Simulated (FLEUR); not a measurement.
# MoSe2 (P6_3/mmc) in FLEUR: notebook, part 2 of 2

FLEUR MaX-R8.1 (patched build s14). The steps go on from the part before.

## (3) Equation of state, revPBE, 18.92 Å³/atom (volume scaled by 0.94)

Changes to inp.xml since step 2:

```diff
@@ -6,3 +6,3 @@
    <calculationSetup>
-      <cutoffs Kmax="4.0" Gmax="12.4" GmaxXC="12.4" numbands="0"/>
+      <cutoffs Kmax="4.12" Gmax="12.8" GmaxXC="12.8" numbands="0"/>
       <scfLoop itmax="60" minDistance="0.00001" maxIterBroyd="15" imix="Anderson" alpha="0.05" precondParam="0.0" spinf="2.0"/>
@@ -24,3 +24,3 @@
       <xi:include xmlns:xi="http://www.w3.org/2001/XInclude" href="sym.xml"> </xi:include>
-      <bulkLattice scale="1.0">
+      <bulkLattice scale="0.9795861087">
          <bravaisMatrix>
@@ -34,3 +34,3 @@
       <species name="Molybdenum (Mo)" element="Mo" atomicNumber="42">
-         <mtSphere radius="2.36" gridPoints="781" logIncrement="0.016"/>
+         <mtSphere radius="2.29" gridPoints="781" logIncrement="0.016"/>
          <atomicCutoffs lmax="9" lnonsphr="7"/>
@@ -51,3 +51,3 @@
       <species name="Selenium (Se)" element="Se" atomicNumber="34">
-         <mtSphere radius="2.0" gridPoints="661" logIncrement="0.019"/>
+         <mtSphere radius="1.94" gridPoints="661" logIncrement="0.019"/>
          <atomicCutoffs lmax="8" lnonsphr="6"/>
```

Potentials or basis: all-electron, FLAPW.

Run with:

```console
$ inpgen -f crystal.txt -profile fastHighL
$ # inp.xml edited to the form shown
$ fleur
```

The log of the run:

```text
Welcome to FLEUR        (www.flapw.de)
      MaX-Release 8.1          (www.max-centre.eu)

 ========== k-point set info ==========
 Selected k-point list: default-1
 k-point list type: mesh
 9 x 9 x 2
 Number of k points: 24

 ------------Calculation Setup---------------------------
 Number of OMP-threads    :            1
 Number of basis functions:         1129
 Approximate size of matrices (H+S) per k-point:         0.019 GB
 --------------------------------------------------------
 Iteration:     1   Distance:      11.12779007 me/bohr^3
 Iteration:     2   Distance:       9.70903626 me/bohr^3
 Iteration:     3   Distance:       4.78538102 me/bohr^3
 Iteration:     4   Distance:       4.64404264 me/bohr^3
 Iteration:     5   Distance:       3.32443133 me/bohr^3
 Iteration:     6   Distance:       1.93285159 me/bohr^3
 Iteration:     7   Distance:       1.61209281 me/bohr^3
 Iteration:     8   Distance:       0.20935899 me/bohr^3
 Iteration:     9   Distance:       0.28367207 me/bohr^3
 Iteration:    10   Distance:       0.03286743 me/bohr^3
 Iteration:    11   Distance:       0.02006701 me/bohr^3
 Iteration:    12   Distance:       0.00581437 me/bohr^3
 Iteration:    13   Distance:       0.00063004 me/bohr^3
 Iteration:    14   Distance:       0.00057477 me/bohr^3
 Iteration:    15   Distance:       0.00013781 me/bohr^3
 Iteration:    16   Distance:       0.00011053 me/bohr^3
 Iteration:    17   Distance:       0.00007227 me/bohr^3
 Iteration:    18   Distance:       0.00002224 me/bohr^3
 Iteration:    19   Distance:       0.00000727 me/bohr^3

 ********************************************************************
 Run finished successfully
 Stop message:
   all done
 ********************************************************************
```

out.xml (last iteration):

```text
<iteration numberForCurrentRun="   19" overallNumber="   19">
         <energyParameters units="Htr">
            <atomicEP atomType="1" spin="1" branch="5s" branchLowest="-1.81" branchHighest="2.84" value="0.1202246145"/>
            <atomicEP atomType="1" spin="1" branch="5p" branchLowest="-0.79" branchHighest="3.60" value="0.2315552468"/>
            <atomicEP atomType="1" spin="1" branch="4d" branchLowest="-7.62" branchHighest="0.82" value="0.2557010476"/>
            <atomicEP atomType="1" spin="1" branch="4f" branchLowest="-9.99" branchHighest="2.48" value="0.4969633349"/>
[... 132 lines left out ...]
            </atomTypeDependentContributions>
            <tkbTimesEntropy value="0.0000000000"/>
            <freeEnergy value="-17821.2213953060"/>
            <extrapolationTo0K value="-17821.2213953060"/>
         </totalEnergy>
         <densityConvergence units="me/bohr^3">
            <chargeDensity spin="1" distance="0.0000072694"/>
         </densityConvergence>
      </iteration>
```

Run time: 2.5 min. Hardware: 1 thread of Intel Xeon Platinum 8488C (Sapphire Rapids), shared host; peak memory 0.09 GiB.

What came out:

| Quantity | Value |
| --- | --- |
| Free energy | -484940.1388 eV |
| Band gap on the k mesh | 0.90 eV, indirect (least direct gap 1.50 eV) |
| Valence electrons inside the program's atomic spheres | Mo 11.72; Se 13.09 (radii Mo 2.29, Se 1.94 bohr) |

Caveat: the plane-wave cutoff is short for the semicore states, which can make moduli rough; an odd mesh through Γ misses points on the zone boundary, where band edges often lie; this functional lacks dispersion, which binds the layers, so the pressure and a relaxed spacing across them are unreliable.

## (4) Equation of state, revPBE, 19.32 Å³/atom (volume scaled by 0.96)

Changes to inp.xml since step 3:

```diff
@@ -24,3 +24,3 @@
       <xi:include xmlns:xi="http://www.w3.org/2001/XInclude" href="sym.xml"> </xi:include>
-      <bulkLattice scale="0.9795861087">
+      <bulkLattice scale="0.9864848297">
          <bravaisMatrix>
```

Run with:

```console
$ inpgen -f crystal.txt -profile fastHighL
$ # inp.xml edited to the form shown
$ fleur
```

Run time: 2.6 min. Hardware: 1 thread of Intel Xeon Platinum 8488C (Sapphire Rapids), shared host; peak memory 0.1 GiB.

Results (log left out):

* Free energy: -484940.4144 eV
* Band gap on the k mesh: 0.90 eV, indirect (least direct gap 1.46 eV)
* Valence electrons inside the program's atomic spheres: Mo 11.68; Se 13.08 (radii Mo 2.29, Se 1.94 bohr)

Caveat: the plane-wave cutoff is short for the semicore states, which can make moduli rough; an odd mesh through Γ misses points on the zone boundary, where band edges often lie; this functional lacks dispersion, which binds the layers, so the pressure and a relaxed spacing across them are unreliable.

## (5) Equation of state, revPBE, 20.13 Å³/atom

Changes to inp.xml since step 4:

```diff
@@ -24,3 +24,3 @@
       <xi:include xmlns:xi="http://www.w3.org/2001/XInclude" href="sym.xml"> </xi:include>
-      <bulkLattice scale="0.9864848297">
+      <bulkLattice scale="1.0000000000">
          <bravaisMatrix>
```

Run with:

```console
$ inpgen -f crystal.txt -profile fastHighL
$ # inp.xml edited to the form shown
$ fleur
```

Run time: 2.7 min. Hardware: 1 thread of Intel Xeon Platinum 8488C (Sapphire Rapids), shared host; peak memory 0.1 GiB.

It converged, with:

```yaml
Free_energy: -484940.8034 eV
Band_gap_on_the_k_mesh: 0.90 eV, indirect (least direct gap 1.38 eV)
Valence_electrons_inside_the_program's_atomic_spheres: Mo 11.61; Se 13.06 (radii Mo 2.29, Se 1.94 bohr)
```

Caveat: the plane-wave cutoff is short for the semicore states, which can make moduli rough; an odd mesh through Γ misses points on the zone boundary, where band edges often lie; this functional lacks dispersion, which binds the layers, so the pressure and a relaxed spacing across them are unreliable.

## (6) Equation of state, revPBE, 20.93 Å³/atom (volume scaled by 1.04)

Changes to inp.xml since step 5:

```diff
@@ -24,3 +24,3 @@
       <xi:include xmlns:xi="http://www.w3.org/2001/XInclude" href="sym.xml"> </xi:include>
-      <bulkLattice scale="1.0000000000">
+      <bulkLattice scale="1.0131594038">
          <bravaisMatrix>
```

Potentials or basis: all-electron, FLAPW.

Run with:

```console
$ inpgen -f crystal.txt -profile fastHighL
$ # inp.xml edited to the form shown
$ fleur
```

It took 3.1 min on 1 thread of Intel Xeon Platinum 8488C (Sapphire Rapids), shared host; peak memory 0.1 GiB.

The run converged. Its results:

* Free energy: -484941.0105 eV
* Band gap on the k mesh: 0.89 eV, indirect (least direct gap 1.31 eV)
* Valence electrons inside the program's atomic spheres: Mo 11.54; Se 13.04 (radii Mo 2.29, Se 1.94 bohr)

Caveat: the plane-wave cutoff is short for the semicore states, which can make moduli rough; an odd mesh through Γ misses points on the zone boundary, where band edges often lie; this functional lacks dispersion, which binds the layers, so the pressure and a relaxed spacing across them are unreliable.

## (7) Equation of state, revPBE, 21.34 Å³/atom (volume scaled by 1.06)

Changes to inp.xml since step 6:

```diff
@@ -24,3 +24,3 @@
       <xi:include xmlns:xi="http://www.w3.org/2001/XInclude" href="sym.xml"> </xi:include>
-      <bulkLattice scale="1.0131594038">
+      <bulkLattice scale="1.0196128224">
          <bravaisMatrix>
```

Run with:

```console
$ inpgen -f crystal.txt -profile fastHighL
$ # inp.xml edited to the form shown
$ fleur
```

It took 3.2 min on 1 thread of Intel Xeon Platinum 8488C (Sapphire Rapids), shared host; peak memory 0.1 GiB.

The run converged. Its results:

```
Free energy                                           : -484941.0596 eV
Band gap on the k mesh                                : 0.89 eV, indirect (least direct gap 1.28 eV)
Valence electrons inside the program's atomic spheres : Mo 11.51; Se 13.03 (radii Mo 2.29, Se 1.94 bohr)
```

Caveat: the plane-wave cutoff is short for the semicore states, which can make moduli rough; an odd mesh through Γ misses points on the zone boundary, where band edges often lie; this functional lacks dispersion, which binds the layers, so the pressure and a relaxed spacing across them are unreliable.

## (8) Equation of state, revPBE

Potentials or basis: all-electron, FLAPW.

No new run: the results of the series are fitted here.

Results:

```yaml
Equilibrium_volume: "21.77 Å³/atom (rough: see the caveat)"
Bulk_modulus_at_fixed_shape_and_positions: 100 GPa (rough)
```

Energy against volume, from the lowest point:
```
volume (Å³/atom)  energy (meV/atom)
          18.922             153.48
          19.324             107.54
          20.129              42.70
          20.935               8.19
          21.337               0.00
```

Caveat: the minimum lies near or beyond the end of the volumes run; the plane-wave cutoff is short for the semicore states, which can make moduli rough; the cell was scaled at fixed shape and fractional positions, which overstates the stiffness of a crystal with free parameters, most of all of layers and chains; this functional lacks dispersion, which binds the layers, so the pressure and a relaxed spacing across them are unreliable.
